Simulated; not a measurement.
# A run on Ca3SiO5

```yaml
crystal:
  lattice:
    - [3.5797070082, 2.0667448048, 8.658637009]
    - [-3.5797070082, 2.0667448048, 8.658637009]
    - [0.0, -4.1334896096, 8.658637009]
  atoms:
    - { symbol: Ca, position: [0.496411, 0.013408, 0.496411] }
    - { symbol: Ca, position: [0.716431, 0.716431, 0.239793] }
    - { symbol: Ca, position: [0.740401, 0.287148, 0.287148] }
    - { symbol: Ca, position: [0.287148, 0.287148, 0.740401] }
    - { symbol: Ca, position: [0.287148, 0.740401, 0.287148] }
    - { symbol: Ca, position: [0.239793, 0.716431, 0.716431] }
    - { symbol: Ca, position: [0.013408, 0.496411, 0.496411] }
    - { symbol: Ca, position: [0.716431, 0.239793, 0.716431] }
    - { symbol: Ca, position: [0.496411, 0.496411, 0.013408] }
    - { symbol: Si, position: [0.779224, 0.779224, 0.779224] }
    - { symbol: Si, position: [0.213828, 0.213828, 0.213828] }
    - { symbol: Si, position: [0.998607, 0.998607, 0.998607] }
    - { symbol: O, position: [0.149216, 0.149216, 0.149216] }
    - { symbol: O, position: [0.145234, 0.768981, 0.145234] }
    - { symbol: O, position: [0.628755, 0.628755, 0.628755] }
    - { symbol: O, position: [0.987056, 0.360934, 0.360934] }
    - { symbol: O, position: [0.500266, 0.500266, 0.500266] }
    - { symbol: O, position: [0.381511, 0.381511, 0.381511] }
    - { symbol: O, position: [0.145234, 0.145234, 0.768981] }
    - { symbol: O, position: [0.633434, 0.633434, 0.009947] }
    - { symbol: O, position: [0.935931, 0.935931, 0.935931] }
    - { symbol: O, position: [0.009947, 0.633434, 0.633434] }
    - { symbol: O, position: [0.633434, 0.009947, 0.633434] }
    - { symbol: O, position: [0.360934, 0.360934, 0.987056] }
    - { symbol: O, position: [0.360934, 0.987056, 0.360934] }
    - { symbol: O, position: [0.84208, 0.84208, 0.84208] }
    - { symbol: O, position: [0.768981, 0.145234, 0.145234] }
kpoints:
  mp_grid: { grid: [4, 4, 4] }
scf:
  occupations: { method: fermi_dirac, width: 0.02 }
  max_iter: 80
hamiltonian:
  xc: pbe
  pseudopotentials: { kind: paw }
output:
  forces: true
  stress: true
  populations: true
  Efg:
    quadrupole_moments_barn: { Ca: -0.0408, O: -0.02558 }
    contact_densities: true
```

```sh
dft run input.yaml --threads 1 --pin off --max-ram 2560MiB --backend cpu --events-out ev --progress --plain --runs-dir out
```

Problem. What happens when this input is run?

Solution. The input was rejected before any iteration. The input holds a misspelt key. The program says:

```
Error: YAML parse error: error: line 46 column 3: unknown field `Efg`, expected one of write_density, write_potential, write_potential_components, volumetric_format, write_bands, fatbands, populations, hubbard, elf, band_densities, bader, dos, optics, efg, charged_corrections, wannier, polarization, topological_invariants, transmission, current_voltage, crpa, pair_interaction, rpa_energy, embedding, core_levels, xc_energy_on_converged_density, boltztrap, local_orbitals, orbitals, eigenstates, states_by_energy, atomic_orbital_hamiltonian, active_space, given_orbital_levels, support_matrices, forces, stress, cutoff_correction, eigenvalues, band_residual_tolerance, publish_guard_bands
  --> <input>:46:3
   |
44 |   stress: true
45 |   populations: true
46 |   Efg: …
```

Against a sound input the change was `output.efg`: efg → Efg; `scf.max_iter`: not typed → 80.

With the sound settings the run converges and gives V_zz (10²¹ V/m²) Ca1 -4.85 (η 0.53), Ca2 4.06 (η 0.35), Ca3 -0.60 (η 0.19), Si10 -0.44 (η 0.00), Si11 0.14 (η 0.00), Si12 -0.74 (η 0.00), among others; a site carries the number of its first atom in the input. The largest force is 0.5 eV/Å, so the atoms aren't at the calculated equilibrium and relaxing them would move these values.
